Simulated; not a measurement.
# Does Al3InP4 in P-43m form from AlP and InP?

Plane-wave DFT with scalar-relativistic PAW potentials, cutoff 500 eV, Γ-centred meshes chosen by cell and gap, Gaussian smearing with energies taken to zero width. Every cell was relaxed (cell and atoms) in a run of its own, within the symmetry of its start. Functional: r2SCAN.

The ternary relaxed to P-43m, 8 atoms in the computed cell, a = 5.581 Å; sites (symmetry × multiplicity) Al -42.m × 3, In -43m × 1, P .3m × 4.

Total energies hold large constants for each element; a whole number of eV per atom of each element is taken off below, which cancels in a balanced reaction.

```csv
compound,lowest structure computed,structures tried,V (Å³/atom),gap on mesh (eV),"E (eV per formula unit, common shift removed)"
Al3InP4,P-43m,1,21.72,2.06,-6.8473
AlP,F-43m,3,20.55,1.93,-2.0662
InP,F-43m,5,25.77,1.03,-0.7380
```

Question: Balance the reaction and work out its energy at 0 K.

Answer: The balance is 3 AlP + InP → Al3InP4. ΔE = 0.089 eV per formula unit, 11.2 meV/atom, and the volume changes by -0.6 %. This form of the ternary lies above these binaries, so at 0 K it is at best metastable, by at least this much: a few tens of meV per atom are within reach of entropy at synthesis temperatures (k_BT is 86 meV at 1000 K), though mixing entropy favours a disordered solid solution, not this ordered cell. Against the elements it is bound by 0.64 eV/atom, 58 times the size of this reaction energy: the binaries together are bound more strongly still, and stability is decided by the small difference. A lower form of a binary that wasn't tried would raise the value, and a lower form of the ternary would lower it.

Time and hardware: 6 timed runs behind this took 4.1 to 77 s of wall time each (median 13 s), on 1 to 8 threads of various Arm Neoverse and Intel Xeon processors (where recorded). Some hosts were shared, so the times are rough. The program was a development build.
